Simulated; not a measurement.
EuFe2As2:

```
Eu As Fe
1.0
    -1.95310    1.95310    6.06235
     1.95310   -1.95310    6.06235
     1.95310    1.95310   -6.06235
Eu As Fe
1 2 2
Direct
  0.00000 0.00000 0.00000
  0.63750 0.63750 0.00000
  0.36250 0.36250 0.00000
  0.75000 0.25000 0.50000
  0.25000 0.75000 0.50000
```

Program: an electronic-structure code. Alike in all runs: task single point; level PBEsol; potentials or basis built-in PAW; cell as given; k mesh 10 × 10 × 10; cutoff (eV) 420; smearing fermi-dirac 0.05 eV. Hardware: 2 threads of Arm Neoverse V1, with other jobs on the host.

Problem. Order these runs on this cell by their wall time, lowest first.
A. spin off
B. spin collinear, antiferromagnetic start
C. spin collinear, random start

Solution. A (20 s), B (130 s), C (300 s).

Caveats: the starting moments weren't kept (some runs).

Runs at the PBE level aren't shown here.
